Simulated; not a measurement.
Runs of the program on Sn2Pt. The structure is cubic, space group Fm-3m (No. 225). The conventional cell has a = 6.425 Å, b = 6.425 Å, c = 6.425 Å, α = 90.00°, β = 90.00°, γ = 90.00°. Pt (site symmetry m-3m) has 8 Sn at 2.78 Å as nearest neighbours. Sn (site symmetry -43m) is surrounded by 4 Pt at 2.78 Å.

```csv
task,level,spin,cell,k mesh,points for each segment of the path,atoms under strain,gap on the mesh (eV),pressure (GPa),relaxed volume (Å³/atom)
band structure,PBEsol,off,as given,7 × 7 × 7,14,-,none,1.7,-
relaxation of cell and atoms,LDA,off,relaxed,7 × 7 × 7,-,-,none,0.0,21.93
relaxation of cell and atoms,PBEsol,off,relaxed,7 × 7 × 7,-,-,none,0.0,22.43
band structure,LDA,off,as given,7 × 7 × 7,14,-,none,(b),-
elastic constants,PBEsol,off,as given,5 × 5 × 5,-,clamped,none,1.1,-
band structure,LDA,"SOC, no magnetisation",as given,5 × 5 × 5,14,-,none,(a),-
```

Alike in all rows: potentials or basis built-in PAW; cutoff (eV) 420; smearing fermi-dirac 0.05 eV.

**Question.** Estimate the missing entries.

**Answer.** (a) -1.6; (b) -0.9.

Caveats: the PAW data sets come from PBE, with cores solved anew for the run's functional, which leaves a small shift of forces and pressure; spin-orbit coupling is left out, which moves the levels of the heavy elements (some runs); the plane-wave basis is chosen anew once the cell has moved, so the energies of steps on either side of that aren't comparable (some runs); elastic constants of metals need much finer meshes, so these are rough (some runs).

A k mesh can miss the band edges, and rows without SOC leave out spin-orbit coupling on Pt, Sn.

A gap of «none» marks a metal or a gap under the smearing width.

Runs at the PBE level aren't shown here.

Wall-clock times with 3 atoms in the input: LDA band structure, 5.7 s; LDA cell relaxation, 5.8 s; PBEsol band structure, 5.9 s; PBEsol cell relaxation, 7.4 s; PBEsol elastic-constant run, 7.9 s; LDA band structure with spin-orbit coupling, 70 s. They ran on one thread of Intel Xeon at 2.3 GHz. Launch command: `dft run input.yaml --threads 1 --pin off --max-ram 3584MiB --backend cpu --events-out ev --progress --plain --runs-dir out`. Each time covers all that its run computed. The hosts were shared, and the program was a development build.
